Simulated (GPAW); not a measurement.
The system is MoPt.

```
Pt Mo
1.0
     2.82147    0.00000    0.00000
    -1.41074    2.44347    0.00000
     0.00000    0.00000    4.52709
Pt Mo
1 1
Direct
  0.33333 0.66667 0.50000
  0.66667 0.33333 0.00000
```

The cell comes from a database or a generator and needn't be the stable form of this composition.

```yaml
Program: GPAW 26.7.0
Task: relaxation of cell and atoms
Functional: PBEsol
Dispersion: D3(BJ)
Potentials_or_basis: PAW data sets generated in the run's folder for this functional
Cutoff: 600 eV
Basis: pw
k_mesh: 8 × 8 × 4
Occupations: fermi-dirac, width 0.05 eV
Spin: no spin polarisation
```

At the start: pressure -18.4 GPa; volume 15.61 Å³/atom.

**Question.** Where does the relaxation end?

**Answer.** Over 6 steps the energy falls by 70.3 meV/atom and the volume is 14.55 Å³/atom (-6.8 %); space group P-6m2 (No. 187, to 0.05 Å).

Step by step:
```
step  energy change (eV)  largest force (eV/Å)  pressure (GPa)  volume (Å³)
   1              0.0000                0.0000          -18.38        31.21
   2             -0.1046                0.0000           -9.07        30.04
   3             -0.1363                0.0000            1.40        28.97
   4             -0.1381                0.0000            0.42        29.06
   5             -0.1404                0.0000           -0.35        29.13
   6             -0.1406                0.0000           -0.11        29.10
```

Final structure:
```
Pt Mo
1.0
     2.73639    0.00000    0.00000
    -1.36819    2.36978    0.00000
     0.00000    0.00000    4.48801
Pt Mo
1 1
Cartesian
  0.0000 1.5799 2.2440
  1.3682 0.7899 0.0000
```

Caveat: the real-space grid changes only in steps as the cell moves; pairwise dispersion overbinds metals, which lowers pressure and volume.

Timing: the PBEsol+D3(BJ) cell relaxation behind this (2 atoms in its input) took 99 s of wall time on one thread of Arm Neoverse V1. The host was shared with other jobs, which can slow a run.
